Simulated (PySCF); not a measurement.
A run of PySCF 2.14.0 is set up as follows.

Contents of run.py:

```python
import json
import numpy as np
from pyscf.pbc import gto, scf, dft, df
from pyscf.pbc.tools import pyscf_ase
import spglib
from ase import Atoms
from ase.io import read

conv = read('CdO.cif')
a, x, z = spglib.find_primitive((conv.cell[:], conv.get_scaled_positions(), conv.numbers), symprec=1e-4)
atoms = Atoms(z, cell=a, scaled_positions=x, pbc=True)
cell = pyscf_ase.cell_from_ase(atoms)
cell.basis = {'Cd': 'DZVP-MOLOPT-HYB-GTH-q12', 'O': 'DZVP-MOLOPT-HYB-GTH-q6'}
cell.pseudo = {'Cd': 'GTH-HYB-q12', 'O': 'GTH-HYB-q6'}
cell.ke_cutoff = 310  # hartree
cell.exp_to_discard = 0.02
cell.precision = 1e-08
cell.max_memory = 5040  # MB
cell.verbose = 4
cell.build()

res = {}
kpts = cell.make_kpts([2, 2, 1])
mf = dft.KRKS(cell, kpts, xc='0.35*HF + 0.65*GGA_X_PBE, GGA_C_PBE', exxdiv='ewald')
mf = mf.density_fit()
mf.with_df._cderi = 'cderi.h5'  # three-centre integrals saved by an earlier run on this cell, basis and mesh
mf.conv_tol = 1e-07
mf.max_cycle = 60

mf.kernel()
res.update(converged=bool(mf.converged), e_tot=mf.e_tot, nelec=cell.nelectron, nao=cell.nao, mesh=list(map(int, cell.mesh)), a=cell.lattice_vectors().tolist(), coords=cell.atom_coords().tolist(),
           mo_energy=[np.real(x).tolist() for x in mf.mo_energy], mo_occ=[np.real(x).tolist() for x in mf.mo_occ])
res.update(kpts=cell.get_scaled_kpts(kpts).tolist())
res['parts'] = {k: float(np.real(v)) for k, v in mf.scf_summary.items() if np.isscalar(v)}
json.dump(res, open('results.json', 'w'))
if not mf.converged:
    raise SystemExit('SCF not converged')

print('levels (eV)')
for i, kp in enumerate(res['kpts'][:40]):
    print('k %7.4f %7.4f %7.4f  ' % tuple(kp), ' '.join('%.3f' % (x * 27.211386) for x in res['mo_energy'][i][:23]))

# Mulliken populations
dm, s = np.asarray(mf.make_rdm1()), np.asarray(mf.get_ovlp())
sites = cell.aoslice_by_atom()[:, 2:]
tot = np.einsum('kij,kji->i', dm, s).real / len(kpts)
res['mulliken'] = [cell.atom_charge(i) - tot[a0:a1].sum() for i, (a0, a1) in enumerate(sites)]
print('Mulliken charges', np.round(res['mulliken'], 5))
res['meta_lowdin'] = mf.mulliken_meta()[1].tolist()
res['done'] = True
json.dump(res, open('results.json', 'w'))
```

The input CdO.cif:

```cif
data_CdO
_cell_length_a 3.64389461
_cell_length_b 3.64389461
_cell_length_c 5.72849411
_cell_angle_alpha 90.00000000
_cell_angle_beta 90.00000000
_cell_angle_gamma 120.00000000
_space_group_name_H-M_alt 'P6_3mc'
_space_group_name_Hall 'P 6c -2c'
_space_group_IT_number 186
loop_
_space_group_symop_operation_xyz
'x,y,z'
'x-y,x,z+1/2'
'-y,x-y,z'
'-x,-y,z+1/2'
'-x+y,-x,z'
'y,-x+y,z+1/2'
'y,x,z+1/2'
'x,x-y,z'
'x-y,-y,z+1/2'
'-y,-x,z'
'-x,-x+y,z+1/2'
'-x+y,y,z'
loop_
_atom_site_label
_atom_site_type_symbol
_atom_site_symmetry_multiplicity
_atom_site_Wyckoff_symbol
_atom_site_fract_x
_atom_site_fract_y
_atom_site_fract_z
_atom_site_occupancy
Cd1 Cd 2 b 0.3333333333 0.6666666667 0.9986615200 1
O1 O 2 b 0.3333333333 0.6666666667 0.3862384800 1
```

Potentials or basis: DZVP-MOLOPT-HYB/GTH-HYB (UZH) (potentials made for PBE0).

Run with:

```bash
$ OMP_NUM_THREADS=4 python -u run.py > log
```

(1) Estimate the meta-löwdin charges.

(2) Predict the band gap on the k mesh.

Results:

(1) Cd +1.41; O -1.41 e.

(2) 2.96 eV, direct.

Caveat: the k mesh is coarse (spacing up to 1.10 Å⁻¹), so the values aren't converged, least of all with exact exchange; on so small a mesh gaps with full-range exact exchange can be off by tenths of an eV to over 1 eV; the default atom-centred grid shifts energies of crystals by up to some 10 meV an atom and pressures by some 0.5 GPa; the basis of atomic orbitals isn't converged, which shifts pressures, moduli and gaps.

Cost: the PySCF run behind this (4 atoms in its input) took 63 s of wall time on 4 threads of Arm Neoverse V1. The host was shared with other jobs, which can slow a run.
